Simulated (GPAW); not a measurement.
Runs of GPAW 26.7.0 on SiO2. The structure is hexagonal, space group P6_322 (No. 182). Conventional cell: a = 5.069 Å, b = 5.069 Å, c = 8.558 Å, α = 90.00°, β = 90.00°, γ = 120.00°. Si (site symmetry 3) has 4 O at 1.60 to 1.61 Å as nearest neighbours. O (site symmetry 2) has 2 Si at 1.61 Å as nearest neighbours. O (site symmetry 32) is surrounded by 2 Si at 1.60 Å. The cell comes from a database or a generator and needn't be the stable form of this composition.

```csv
task,level,potentials or basis,band path,band points,mesh quality,gap on the mesh (eV),V0 of scaled cells (Å³/atom),B0 (GPa)
single point,TB-mBJ,"GPAW PAW data sets for LDA (gpaw-data 1.2.1), pw",-,-,not flagged,9.20,-,-
equation of state,PBEsol,"PAW data sets generated in the run's folder for this functional, pw",-,-,coarse,-,16.37,(a)
equation of state,LDA,"the program's PAW data sets (release 1.2.1) made for this functional, pw",-,-,coarse,-,(b),161
band structure,r2SCAN,"GPAW PAW data sets (gpaw-data 1.2.1), pw","GMKGALHA,LM,KH",80,not flagged,6.25,-,-
```

Alike in all rows: no spin polarisation; cell as given; k mesh 4 × 4 × 2; cutoff (eV) 800; smearing fermi-dirac 0.05 eV.

**Question.** Estimate the missing entries.

**Answer.** (a) 153; (b) 16.05.

Caveats: some runs use coarse meshes; the PAW data sets were made with another functional, which shifts forces and pressure a little (some runs); the cell was scaled at fixed shape and fractional positions, which overstates the stiffness of a crystal with free parameters, most of all of layers and chains (some runs); a model potential gives levels but no total energy (some runs).

A k mesh can miss the band edges.

Runs at the PBE level aren't shown here.

Wall time of the runs with 12 atoms in the input: TB-mBJ single point, 6.7 min; LDA equation of state, 11 min; PBEsol equation of state, 12 min; r2SCAN band structure, 14 min. They ran on one thread of AMD EPYC 9R45 (Zen 5) or Intel Xeon Platinum 8259CL (Skylake/Cascade Lake). Each time covers all that its run computed. The hosts were shared with other jobs, which can slow a run.
